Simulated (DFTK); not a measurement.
# Sr (Fm-3m) in DFTK: notebook

One crystal, Sr, is run at these levels: PBE, AM05; tasks: band structure, equation of state.

All numbers are computed with DFTK 0.8.2; they aren't measurements. Logs are shortened: lines on timing, memory, paths and dates and some standing lists are left out, and cuts for length are marked.

**1. The crystal as given**

The structure is cubic, space group Fm-3m (No. 225). The conventional cell has a = 6.085 Å, b = 6.085 Å, c = 6.085 Å, α = 90.00°, β = 90.00°, γ = 90.00°. Sr (site symmetry m-3m) has 12 Sr at 4.30 Å as nearest neighbours.

**2. Band structure, PBE**

run.jl reads:

```julia
using DFTK
using PseudoPotentialData
using Unitful, UnitfulAtomic
using LinearAlgebra, Printf
include("save.jl")
disable_threading()

lines = readlines("Sr.cif")
tag(name) = parse(Float64, split(only(filter(startswith(name), lines)))[2])
a, b, c = tag.(["_cell_length_a", "_cell_length_b", "_cell_length_c"])
α, β, γ = deg2rad.(tag.(["_cell_angle_alpha", "_cell_angle_beta", "_cell_angle_gamma"]))
cx, cy  = cos(β), (cos(α) - cos(β) * cos(γ)) / sin(γ)
lattice = austrip(1u"Å") * [a b*cos(γ) c*cx; 0 b*sin(γ) c*cy; 0 0 c*sqrt(1 - cx^2 - cy^2)]
sites     = split.(lines[findlast(startswith("_atom_site_"), lines)+1:end])
symbols   = [Symbol(s[2]) for s in sites]
positions = [parse.(Float64, s[5:7]) for s in sites]
pseudopotentials = PseudoFamily("cp2k.nc.sr.pbe.v0_1.semicore.gth")
elements = Dict(s => ElementPsp(s, pseudopotentials) for s in unique(symbols))
atoms    = [elements[s] for s in symbols]

build_model(lattice, positions; symmetries=true) =
    model_DFT(lattice, atoms, positions;
              functionals=PBE(),
              temperature=austrip(0.05u"eV"),
              smearing=Smearing.FermiDirac(),
              symmetries)
Ecut  = 63.0  # hartree
kgrid = [6, 6, 6]
tol   = 1e-6
to_GPa = ustrip(uconvert(u"GPa", 1u"hartree/bohr^3"))

model = build_model(lattice, positions)
basis = PlaneWaveBasis(model; Ecut, kgrid)
display(basis)
scfres = self_consistent_field(basis;
                               tol,
                               nbandsalg=AdaptiveBands(model; n_bands_converge=10))
display(scfres.energies)
@printf "Fermi level: %.6f eV\n" ustrip(auconvert(u"eV", something(scfres.εF, NaN)))
forces = compute_forces_cart(scfres)
println("Forces (eV/Å)")
for (s, f) in zip(symbols, forces)
    @printf "%-3s %12.6f %12.6f %12.6f\n" s ustrip.(auconvert.(u"eV/Å", f))...
end
stress = compute_stresses_cart(scfres)
println("Stress (GPa)")
display(round.(stress * to_GPa; digits=4))
println("Levels at the first k-point (eV): ", round.(ustrip.(auconvert.(u"eV", scfres.eigenvalues[1][1:scfres.n_bands_converge])); digits=4))
save_scf!(scfres; forces, stress)

points = Dict("G" => [0.0, 0.0, 0.0], "K" => [0.375, 0.375, 0.75], "L" => [0.5, 0.5, 0.5], "U" => [0.625, 0.25, 0.625], "W" => [0.5, 0.25, 0.75], "X" => [0.5, 0.0, 0.5])
segments = [("G", "X", 7), ("X", "W", 4), ("W", "K", 3), ("K", "G", 7), ("G", "L", 6), ("L", "U", 4), ("U", "W", 3), ("W", "L", 5), ("L", "K", 4), ("U", "X", 3)]
kcoords = vcat([[points[a] + t * (points[b] - points[a]) for t in range(0, 1, n)] for (a, b, n) in segments]...)
bands = compute_bands(scfres, ExplicitKpoints(kcoords); n_bands=12, tol=1e-5)
for (k, ε) in zip(bands.basis.kpoints, bands.eigenvalues)
    @printf "%d %8.4f %8.4f %8.4f " k.spin k.coordinate...
    println(join([@sprintf("%9.4f", e) for e in ustrip.(auconvert.(u"eV", ε .- scfres.εF))]))
end
results["band_energies"] = rows(bands.eigenvalues); results["band_kpoints"] = rows(kcoords)
```

Sr.cif reads:

```cif
data_Sr
_cell_length_a 4.30253263
_cell_length_b 4.30253263
_cell_length_c 4.30253263
_cell_angle_alpha 60.00000000
_cell_angle_beta 60.00000000
_cell_angle_gamma 60.00000000
_space_group_name_H-M_alt 'P1'
_space_group_name_Hall 'P 1'
_space_group_IT_number 1
loop_
_space_group_symop_operation_xyz
'x,y,z'
loop_
_atom_site_label
_atom_site_type_symbol
_atom_site_symmetry_multiplicity
_atom_site_Wyckoff_symbol
_atom_site_fract_x
_atom_site_fract_y
_atom_site_fract_z
_atom_site_occupancy
Sr1 Sr 1 a 0.0000000000 0.0000000000 0.0000000000 1
```

Potentials or basis: cp2k.nc.sr.pbe.v0_1.semicore.gth (PBE, GTH).

The run is started by

```bash
$ julia --threads=1 run.jl  # save.jl only writes the numbers to a file and isn't shown; printed stress counts tension as positive; times include loading and compiling
```

Log:

```text
PlaneWaveBasis discretization:

    Ecut                 : 63.0 Ha
    fft_size             : (64, 64, 64), 262144 total points
    kgrid                : MonkhorstPack([6, 6, 6])
    num.   red. kpoints  : 216
    num. irred. kpoints  : 16

    Discretized Model(gga_x_pbe+gga_c_pbe, 3D):
        lattice (in Bohr)    : [8.13061   , 4.0653    , 4.0653    ]
                               [0         , 7.04131   , 2.3471    ]
                               [0         , 0         , 6.63861   ]
        unit cell volume     : 380.06 Bohr³

        atoms                : Sr
        pseudopot. family    : PseudoFamily("cp2k.nc.sr.pbe.v0_1.semicore.gth")

        num. electrons       : 10
        spin polarization    : none
        temperature          : 0.0018375 Ha
        smearing             : DFTK.Smearing.FermiDirac()

        terms                : Kinetic()
                               AtomicLocal()
                               AtomicNonlocal()
                               Ewald(nothing)
                               PspCorrection()
                               Hartree()
                               Xc(gga_x_pbe, gga_c_pbe)
                               Entropy()
n     Energy            log10(ΔE)   log10(Δρ)   Diag   Δtime
---   ---------------   ---------   ---------   ----   ------
  1   -30.65912535865                   -0.23    5.9    8.54s
  2   -30.69531990288       -1.44       -0.53    2.1    4.96s
  3   -30.72314897665       -1.56       -1.28    3.7    6.28s
  4   -30.72524125791       -2.68       -1.73    2.3    4.23s
  5   -30.72556659182       -3.49       -2.27    2.3    4.66s
  6   -30.72556754384       -6.02       -2.40    1.9    3.59s
  7   -30.72557246871       -5.31       -2.91    1.9    4.34s
  8   -30.72557331580       -6.07       -3.23    2.6    4.06s
  9   -30.72557348357       -6.78       -3.66    2.4    5.06s
 10   -30.72557349567       -7.92       -3.79    1.9    3.53s
 11   -30.72557351055       -7.83       -4.60    2.1    4.53s
 12   -30.72557351062      -10.12       -4.75    2.3    4.21s
 13   -30.72557351081       -9.72       -5.27    2.2    4.69s
 14   -30.72557351083      -10.83       -6.03    2.2    3.96s
Energy breakdown (in Ha):
    Kinetic             9.3426896
    AtomicLocal         -25.7586513
    AtomicNonlocal      2.4468192
    Ewald               -19.9369281
    PspCorrection       0.5285867
    Hartree             6.9579449
    Xc                  -4.3053137
    Entropy             -0.0007209

    total               -30.725573510826
Fermi level: 3.541224 eV
Forces (eV/Å)
Sr      0.000000    -0.000000     0.000000
Stress (GPa)
3×3 StaticArraysCore.SMatrix{3, 3, Float64, 9} with indices SOneTo(3)×SOneTo(3):
  1.3477  -0.0     0.0
 -0.0      1.3477  0.0
 -0.0     -0.0     1.3477
Levels at the first k-point (eV): [-33.42, -15.1018, -15.1018, -15.1018, -0.0637, 5.8703, 5.8703, 5.8703, 7.3018, 7.3018]
1   0.0000   0.0000   0.0000  -36.9613 -18.6430 -18.6430 -18.6430  -3.6049   2.3291   2.3291   2.3291   3.7605   3.7605   6.9459   8.9516
1   0.0833   0.0000   0.0833  -36.9600 -18.6542 -18.6470 -18.6470  -3.4592   2.1127   2.3983   2.3983   3.5030   3.8172   7.3297   8.5896
1   0.1667   0.0000   0.1667  -36.9571 -18.6863 -18.6590 -18.6590  -3.0368   1.6331   2.6113   2.6113   2.8568   3.9788   8.2935   8.4104
1   0.2500   0.0000   0.2500  -36.9530 -18.7290 -18.6751 -18.6751  -2.3853   1.1278   2.1020   2.9804   2.9804   4.2174   8.3652   8.3652
1   0.3333   0.0000   0.3333  -36.9491 -18.7705 -18.6916 -18.6916  -1.6046   0.7199   1.4717   3.5181   3.5181   4.4819   7.2905   7.2905
1   0.4167   0.0000   0.4167  -36.9461 -18.7997 -18.7032 -18.7032  -0.9017   0.4613   1.0993   4.2308   4.2308   4.6964   6.1562   6.1562
[... 38 lines left out ...]
1   0.5625   0.1250   0.5625  -36.9450 -18.8024 -18.7193 -18.7041  -0.4619   0.3877   0.9370   4.0449   4.3195   4.9411   5.2810   6.0889
1   0.5000   0.0000   0.5000  -36.9449 -18.8099 -18.7075 -18.7075  -0.6083   0.3731   1.0015   4.7803   5.0672   5.0672   5.1677   5.1677
```

Run time: 2.3 min. Hardware: 1 thread of Intel Xeon Platinum 8488C (Sapphire Rapids), shared host; peak memory 2.1 GiB.

These settings aren't checked as converged: the numbers below hold their error.

Results:

```
Free energy             : -836.0854 eV
Band gap along the path : none (metal or under the smearing width)
```

Caveat: the cutoff is short for these potentials, so energies and forces aren't converged, fitted volumes are rough and the log's stress (off by 3 to 10 GPa or more in trials) isn't used.

**3. Equation of state, AM05**

run.jl reads:

```julia
using DFTK
using PseudoPotentialData
using Unitful, UnitfulAtomic
using LinearAlgebra, Printf
include("save.jl")
disable_threading()

lines     = readlines("POSCAR")
lattice   = austrip(1u"Å") * parse(Float64, lines[2]) * hcat([parse.(Float64, split(l)) for l in lines[3:5]]...)
symbols   = vcat([fill(Symbol(s), parse(Int, n)) for (s, n) in zip(split(lines[6]), split(lines[7]))]...)
positions = [parse.(Float64, split(l)[1:3]) for l in lines[9:8+length(symbols)]]
pseudopotentials = PseudoFamily("cp2k.nc.sr.pbe.v0_1.semicore.gth")
elements = Dict(s => ElementPsp(s, pseudopotentials) for s in unique(symbols))
atoms    = [elements[s] for s in symbols]

build_model(lattice, positions; symmetries=true) =
    model_DFT(lattice, atoms, positions;
              functionals=[:gga_x_am05, :gga_c_am05],
              temperature=austrip(0.05u"eV"),
              smearing=Smearing.FermiDirac(),
              symmetries)
Ecut  = 63.0  # hartree
kgrid = [5, 5, 5]
tol   = 1e-6
to_GPa = ustrip(uconvert(u"GPa", 1u"hartree/bohr^3"))

results["points"] = []
for scale in [0.94, 0.96, 0.98, 1.0, 1.02, 1.04, 1.06]
    println("\n=== scale = ", scale)
    model = build_model(cbrt(scale) * lattice, positions)
    basis = PlaneWaveBasis(model; Ecut, kgrid)
    t0 = time()
    scfres = self_consistent_field(basis;
                                   tol,
                                   nbandsalg=AdaptiveBands(model; n_bands_converge=10))
    seconds = time() - t0
    @printf "SCF: %d iterations, %.1f s\n" scfres.n_iter seconds
    forces = compute_forces_cart(scfres)
    stress = compute_stresses_cart(scfres)
    @printf "V = %.5f Å^3  F = %.8f Ha  max force = %.5f eV/Å  p = %.4f GPa\n" ustrip(auconvert(u"Å^3", model.unit_cell_volume)) scfres.energies.total ustrip(auconvert(u"eV/Å", maximum(norm, forces))) (-tr(stress) / 3 * to_GPa)
    push!(results["points"], save_scf!(scfres; forces, stress, d=Dict{String,Any}("seconds" => seconds, "n_matvec" => get(scfres, :n_matvec, 0))))
end

# third-order Birch-Murnaghan fit in x = V^(-2/3)
V = [0.94, 0.96, 0.98, 1.0, 1.02, 1.04, 1.06] * abs(det(lattice))
E = [p["total"] for p in results["points"]]
x = V .^ (-2 / 3)
c = [x .^ 0 x x .^ 2 x .^ 3] \ E
Δ = c[3]^2 - 3c[2] * c[4]
if Δ > 0
    x0 = (-c[3] + sqrt(Δ)) / 3c[4]
    B0 = 4 / 9 * x0^(7 / 2) * (2c[3] + 6c[4] * x0)
    @printf "V0 = %.4f Å^3  B0 = %.2f GPa\n" ustrip(auconvert(u"Å^3", x0^(-3 / 2))) B0 * to_GPa
end
```

POSCAR reads:

```
Sr
1.0
    0.0000000000      3.0423500000      3.0423500000
    3.0423500000      0.0000000000      3.0423500000
    3.0423500000      3.0423500000      0.0000000000
Sr
1
Direct
    0.0000000000      0.0000000000      0.0000000000
```

Potentials or basis: cp2k.nc.sr.pbe.v0_1.semicore.gth (PBE, GTH).

The run is started by

```bash
$ julia --threads=1 run.jl  # save.jl only writes the numbers to a file and isn't shown; printed stress counts tension as positive; times include loading and compiling
```

Wall time 6.5 min (1 thread of Intel Xeon Platinum 8488C (Sapphire Rapids), shared host); peak memory 1.9 GiB.

The run converged, but some of its settings lie outside the range that counts as converged, so its numbers aren't taken as properties of the crystal.

Results:

```yaml
Equilibrium_volume: "53.07 Å³/atom (rough: see the caveat)"
Bulk_modulus: 12.8 GPa (rough)
```

Caveat: the minimum lies near or beyond the end of the volumes run; the cutoff is short for these potentials, so energies and forces aren't converged, fitted volumes are rough and the log's stress (off by 3 to 10 GPa or more in trials) isn't used; the potentials were made for another functional, which shifts forces and pressure.
